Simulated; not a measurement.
Crystal: SrSi2.

```xyz
6
Lattice="-2.2145 2.2145 6.9210 2.2145 -2.2145 6.9210 2.2145 2.2145 -6.9210" Properties=species:S:1:pos:R:3 pbc="T T T"
Sr    0.0000    0.0000    0.0000
Sr    0.0000    2.2145    3.4605
Si    0.0000    0.0000    8.0833
Si    2.2145    0.0000    4.6228
Si    2.2145    0.0000    2.2982
Si    0.0000    0.0000    5.7587
```

- Program: an electronic-structure code
- Task: single point
- Functional: PBE
- Potentials or basis: built-in PAW
- Cutoff: 420 eV (not typed: the program's choice for these potentials)
- k mesh: 9 × 9 × 9
- Occupations: fermi-dirac, width 0.05 eV
- Spin: no spin polarisation

On this cell: pressure 0.7 GPa; largest force 0.078 eV/Å; band gap on the k mesh none (metal or under the smearing width).

The same run follows on a disturbed copy (atoms moved at random, drawn with an rms of 0.05 Å):

```
Sr Si
1.0
    -2.21450    2.21450    6.92100
     2.21450   -2.21450    6.92100
     2.21450    2.21450   -6.92100
Sr Si
2 4
Direct
  0.99594 0.99823 0.99107
  0.74144 0.24276 0.48504
  0.58338 0.58973 0.00374
  0.33870 0.83472 0.50343
  0.16993 0.66720 0.49635
  0.42430 0.42342 0.01433
```

What changes?

The energy (extrapolated to zero smearing) moves by +5.7 meV/atom; pressure 0.9 GPa; largest force 0.634 eV/Å; band gap on the k mesh none (metal or under the smearing width).

Forces in eV/Å, atoms in the order of the input:
```
Sr   0.120  0.170  0.022
Sr   0.148  0.228  0.108
Si  -0.118 -0.014  0.129
Si   0.091 -0.138  0.411
Si  -0.042 -0.073 -0.628
Si  -0.200 -0.174 -0.042
```

Stress tensor (GPa, compression positive):
```
 0.98  0.04  0.17
 0.04  0.52 -0.02
 0.17 -0.02  1.34
```

Cost: of two timed runs behind this (PBE single point; inputs of 6 atoms), the shorter took 10 s of wall time and the longer 80 s, on 2 threads of Arm Neoverse V1. Launch command: `dft run input.yaml --threads 2 --pin off --max-ram 5120MiB --backend cpu --events-out ev --progress --plain --runs-dir out`. The hosts were shared, and the program was a development build.
